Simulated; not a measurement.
# SrCuO2 (Cmcm): equation of state with a fit, by script

Where is the equilibrium volume of SrCuO2 (Cmcm), and how stiff is it? A script is to give an equation of state with a fit; the system is SrCuO2 (Cmcm).

Computed with an electronic-structure code through its Python package. Level of theory: DFT PBEsol, plane waves, PAW.

## 1. Starting point

Symmetry: Cmcm, No. 63, orthorhombic system. The conventional cell has a = 3.565 Å, b = 16.326 Å, c = 3.921 Å, α = 90.00°, β = 90.00°, γ = 90.00°. Sr (site symmetry m2m) has 7 O at 2.50 to 2.65 Å as nearest neighbours. Cu (site symmetry m2m) has 4 O at 1.89 to 1.96 Å as nearest neighbours. O (site symmetry m2m) is surrounded by 3 Cu at 1.89 to 1.96 Å and 2 Sr at 2.57 Å. O (site symmetry m2m) has 1 Cu at 1.91 Å and 5 Sr at 2.50 to 2.65 Å as nearest neighbours.

No structure file is read: the coordinates are typed or built in the script.

## 2. Script

eos.py reads:

```python
"""Energy against volume for SrCuO2, with a fit."""

import warnings

import dft as az
import numpy as np
from pymatgen.analysis.eos import EOS

VECTORS = np.array([
    [1.7825, -8.162995, 0.0],
    [1.7825, 8.162995, 0.0],
    [0.0, 0.0, 3.921],
])
SITES = [
    ("Sr", [0.6686, 0.3314, 0.25]),
    ("Sr", [0.3314, 0.6686, 0.75]),
    ("Cu", [0.939, 0.061, 0.25]),
    ("Cu", [0.061, 0.939, 0.75]),
    ("O", [0.055, 0.945, 0.25]),
    ("O", [0.945, 0.055, 0.75]),
    ("O", [0.822, 0.178, 0.25]),
    ("O", [0.178, 0.822, 0.75]),
]


def crystal_on(cell):
    crystal = az.Crystal(lattice=az.Lattice.of(cell))
    for symbol, position in SITES:
        crystal = crystal.atom(symbol, position)
    return crystal

warnings.simplefilter("ignore", az.DeckWarning)

# uniform scaling of the cell
volumes, energies, pressures = [], [], []
for scale in np.linspace(0.92, 1.08, 7):
    cell = VECTORS * scale ** (1 / 3)
    model = (
        crystal_on(cell).calculation()
        .occupations("fermi_dirac", width=0.05)
        .basis(470)
        .functional("PBEsol")
        .kpoints(8, 8, 7)
        .stress()
    )
    report = model.run(threads=1, pin="off").report
    volumes.append(abs(np.linalg.det(cell)) / len(SITES))
    energies.append(report["free_energy_ev"] / len(SITES))
    pressures.append(np.trace(report["stress_gpa"]) / 3)
    print(f"V = {volumes[-1]:8.4f} A^3/atom  F = {energies[-1]:.5f} eV/atom  P = {pressures[-1]:8.3f} GPa")

for form in ["birch_murnaghan"]:
    fit = EOS(eos_name=form).fit(volumes, energies)
    print(f"{form:18s} V0 {fit.v0:8.4f} A^3/atom  B0 {fit.b0_GPa:7.1f} GPa  B1 {fit.b1:5.2f}")
```

## 3. The calls as engine input

The package turns the script's settings into the engine's input (first run):

```yaml
crystal:
  lattice:
    - [1.7336395827351108, -7.939237725480391, 0.0]
    - [1.7336395827351108, 7.939237725480391, 0.0]
    - [0.0, 0.0, 3.8135207876041344]
  atoms:
    - { symbol: Sr, position: [0.6686, 0.3314, 0.25] }
    - { symbol: Sr, position: [0.3314, 0.6686, 0.75] }
    - { symbol: Cu, position: [0.939, 0.061, 0.25] }
    - { symbol: Cu, position: [0.061, 0.939, 0.75] }
    - { symbol: O, position: [0.055, 0.945, 0.25] }
    - { symbol: O, position: [0.945, 0.055, 0.75] }
    - { symbol: O, position: [0.822, 0.178, 0.25] }
    - { symbol: O, position: [0.178, 0.822, 0.75] }
basis:
  ecutwfc: 470.0
kpoints:
  mp_grid:
    grid: [8, 8, 7]
hamiltonian:
  xc: pbesol
scf:
  occupations:
    method: fermi_dirac
    width: 0.05
output:
  stress: true
```

## 4. Running it

Launch:

```bash
$ python eos.py
```

What it wrote:

```text
V =  13.1221 A^3/atom  F = -2801.14896 eV/atom  P =    8.601 GPa
V =  13.5025 A^3/atom  F = -2801.16422 eV/atom  P =    4.362 GPa
V =  13.8828 A^3/atom  F = -2801.17015 eV/atom  P =    0.720 GPa
V =  14.2632 A^3/atom  F = -2801.16805 eV/atom  P =   -2.410 GPa
V =  14.6435 A^3/atom  F = -2801.15905 eV/atom  P =   -5.100 GPa
V =  15.0239 A^3/atom  F = -2801.14413 eV/atom  P =   -7.410 GPa
V =  15.4042 A^3/atom  F = -2801.12413 eV/atom  P =   -9.393 GPa
birch_murnaghan    V0  13.9653 A^3/atom  B0   119.8 GPa  B1  4.58
```

It took 4.4 min on 1 thread of Arm Neoverse V1, shared host; peak memory 0.8 GiB.

## 5. What changed from run to run

The engine's inputs for some of the other runs:

Run 2, against run 1:

```diff
@@ -3,3 +3,3 @@
-    - [1.7336395827351108, -7.939237725480391, 0.0]
-    - [1.7336395827351108, 7.939237725480391, 0.0]
-    - [0.0, 0.0, 3.8135207876041344]
+    - [1.7502304432815825, -8.015215908754751, 0.0]
+    - [1.7502304432815825, 8.015215908754751, 0.0]
+    - [0.0, 0.0, 3.850016026988547]
```

Run 4, against run 1:

```diff
@@ -3,3 +3,3 @@
-    - [1.7336395827351108, -7.939237725480391, 0.0]
-    - [1.7336395827351108, 7.939237725480391, 0.0]
-    - [0.0, 0.0, 3.8135207876041344]
+    - [1.7825, -8.162995, 0.0]
+    - [1.7825, 8.162995, 0.0]
+    - [0.0, 0.0, 3.921]
```

Run 6, against run 1:

```diff
@@ -3,3 +3,3 @@
-    - [1.7336395827351108, -7.939237725480391, 0.0]
-    - [1.7336395827351108, 7.939237725480391, 0.0]
-    - [0.0, 0.0, 3.8135207876041344]
+    - [1.8136416517465301, -8.305608827488733, 0.0]
+    - [1.8136416517465301, 8.305608827488733, 0.0]
+    - [0.0, 0.0, 3.989502898456182]
```

Lines on the test bed's own set-up are left out of the output.

## 6. Run by run

One row for each of the 7 runs:

| run | volume (Å³/atom) | energy from run 3 (meV/atom) | pressure (GPa) | SCF cycles | CPU time (s) |
| --- | --- | --- | --- | --- | --- |
| 1 | 13.122 | 21.19 | 8.60 | 9 | 33 |
| 2 | 13.502 | 5.92 | 4.36 | 9 | 37 |
| 3 | 13.883 | 0.00 | 0.72 | 9 | 36 |
| 4 | 14.263 | 2.10 | -2.41 | 9 | 36 |
| 5 | 14.644 | 11.10 | -5.10 | 9 | 37 |
| 6 | 15.024 | 26.01 | -7.41 | 9 | 39 |
| 7 | 15.404 | 46.02 | -9.39 | 9 | 40 |

Energies are free energies F = E - TS of the smeared occupations. 

## 7. Outcome

```
                      quantity           value
                 runs compared               7
               range of energy  46.02 meV/atom
lowest point, volume (Å³/atom)          13.883
      equilibrium volume (fit)   13.97 Å³/atom
            bulk modulus (fit)         120 GPa
```

In words: A third-order Birch-Murnaghan fit through the 7 points has its minimum at 13.97 Å³ an atom, 2.1 % below the typed cell, with a bulk modulus of 120 GPa and dB/dP = 4.6. From that minimum the energy rises by 21.4 meV an atom on the compressed side and 46.2 meV on the expanded side. Notes:
- The run is spin-unpolarised.
- Shape and fractional positions are held along the curve, so the bulk modulus is an upper value where they are free to relax.
- The mesh is modest for a metal, so energies can be off by several to tens of meV an atom and pressures by half a GPa or more; differences at equal mesh fare better.
- Pressure is positive in compression.
- Without a Hubbard U or exact exchange, semilocal functionals often make such 3d compounds metallic or too weakly gapped.
